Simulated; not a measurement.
The system is TaRu.

```
Ta Ru
1.0
     1.65412   -2.34161    0.00000
     1.65412    2.34161    0.00000
     0.00000    0.00000    4.16242
Ta Ru
1 1
Direct
  0.50000 0.50000 0.50000
  0.00000 0.00000 0.00000
```

The cell comes from a database or a generator and needn't be the stable form of this composition.

- Program: an electronic-structure code
- Task: relaxation of cell and atoms
- Functional: revPBE
- Dispersion: D3(BJ)
- Potentials or basis: built-in PAW
- Cutoff: 420 eV (not typed: the program's choice for these potentials)
- k mesh: 10 × 10 × 7
- Occupations: fermi-dirac, width 0.05 eV
- Spin: no spin polarisation

At the start: volume 16.12 Å³/atom.

Problem. How do energy, volume and symmetry change on relaxing?

Solution. It ends after 7 steps and the volume is 15.45 Å³/atom (-4.2 %); space group Cmmm (No. 65, to 0.05 Å).

The path:
| step | energy change (eV) | largest force (eV/Å) | volume (Å³) |
| --- | --- | --- | --- |
| 1 | 0.0000 | 0.0000 | 32.24 |
| 2 | -0.0462 | 0.0000 | 31.02 |
| 3 | -0.0468 | 0.0000 | 30.88 |
| 4 | -0.0468 | 0.0000 | 30.89 |
| 5 | -0.0469 | 0.0000 | 30.91 |
| 6 | -0.0469 | 0.0000 | 30.89 |
| 7 | -0.0463 | 0.0000 | 30.89 |

Final structure:
```yaml
crystal:
  lattice:
    - [1.62944, -2.28402, 0.00000]
    - [1.62944, 2.28402, 0.00000]
    - [0.00000, 0.00000, 4.15005]
  atoms:
    - { symbol: Ta, position: [0.50000, 0.50000, 0.50000] }
    - { symbol: Ru, position: [0.00000, 0.00000, 0.00000] }
```

Caveat: the plane-wave basis is chosen anew once the cell has moved, so the energies of steps on either side of that aren't comparable; pairwise dispersion overbinds metals, which lowers pressure and volume; the PAW data sets come from PBE, with cores solved anew for the run's functional, which leaves a small shift of forces and pressure.

Cost: the revPBE+D3(BJ) cell relaxation behind this (2 atoms in its input) took 17 s of wall time on 2 threads of Arm Neoverse V1, with a peak memory of 0.37 GiB. Launch command: `dft run input.yaml --threads 2 --pin off --max-ram 5632MiB --backend cpu --events-out ev --progress --plain --runs-dir out`. The host was shared with other jobs. The program was a development build.
